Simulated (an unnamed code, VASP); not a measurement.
# One calculation of CuO, two programs

The input INCAR:

```
PREC = Accurate
ENCUT = 520
EDIFF = 1E-7
ISMEAR = -1
SIGMA = 0.05
LREAL = False
LASPH = True
NELM = 80
ALGO = Normal
ISIF = 2
LWAVE = False
LCHARG = False
GGA = PE
NBANDS = 25
```

KPOINTS

```
Automatic mesh
0
Gamma
  10 10 5
```

The input POSCAR:

```
CuO
1.0
    0.1870412921     -2.1429295228     -2.0155306596
   -1.9924266127      0.1048586121     -1.9333479797
    2.3509910112      2.2549458814     -4.3301189699
Cu O
2 2
Direct
    0.4562322400      0.5306856300      0.4854117400
    0.9742842800      0.9858673900      0.0243612000
    0.8016626700      0.7447211200      0.7392802400
    0.2678208100      0.2387258700      0.2509468100
```

File input.yaml:

```yaml
crystal:
  lattice:
    - [0.1870412921, -2.1429295228, -2.0155306596]
    - [-1.9924266127, 0.1048586121, -1.9333479797]
    - [2.3509910112, 2.2549458814, -4.3301189699]
  atoms:
    - { symbol: Cu, position: [0.45623224, 0.53068563, 0.48541174] }
    - { symbol: Cu, position: [0.97428428, 0.98586739, 0.0243612] }
    - { symbol: O, position: [0.80166267, 0.74472112, 0.73928024] }
    - { symbol: O, position: [0.26782081, 0.23872587, 0.25094681] }
hamiltonian:
  xc: pbe
  pseudopotentials: { kind: paw, source: jth }
kpoints:
  mp_grid: { grid: [10, 10, 5] }
scf:
  occupations: { method: fermi_dirac, width: 0.05 }
output:
  forces: true
  stress: true
  eigenvalues: true
```

Change from the starting cell: all atoms moved at random, sigma 0.1 Å a component, cell strained at random, sigma 0.1; volume scaled by 0.96.

Alike in both runs: task single point; functional PBE; k mesh 10 × 10 × 5; occupations fermi-dirac, width 0.05 eV; no spin polarisation.

|  | VASP | unnamed code |
| --- | --- | --- |
| version | VASP 6.6.1 | unnamed code |
| potentials or method | VASP PAW PBE potentials, release 64 (Cu, O) | JTH PAW |
| plane-wave cutoff (eV) | 520 | 1380 |
| valence electrons in the cell | 34 | 50 |

|  | VASP | unnamed code | unnamed code less VASP |
| --- | --- | --- | --- |
| gap on the k mesh at the Fermi level (eV) | none | none | - |
| pressure (GPa) | 3.5 | 3.4 | -0.17 |
| largest component of the traceless stress (GPa) | 7.93 | 7.90 | -0.029 |
| rms of the force components (eV/Å) | 0.815 | 0.803 | -0.0120 |

Atom by atom the forces differ by 0.016 eV/Å (rms over components). A gap of «none» marks a metal or a gap that the smearing closes. With one functional, cell and mesh, what is left measures potentials, basis and numerics. The two sets of potentials don't hold the same shells in valence.

Caveats: the run has no spin polarisation; semilocal functionals often make such compounds metallic where correlation or magnetic order opens a gap, which also shifts bond lengths; forces of over 1 eV/Å show positions far from the minimum, so gaps and moduli don't describe the material at rest.

Time and hardware:

- unnamed code: 49 s of wall time on 2 threads of an Arm Neoverse V2, started by `dft run input.yaml --threads 2 --pin off --max-ram 5632MiB --backend cpu --events-out ev --progress --plain --runs-dir out`.

Each time is that of a single run on a host shared with other jobs, which can slow it. A run may also have computed things that aren't shown. The unnamed code was a development build. These times show the scale of the cost.
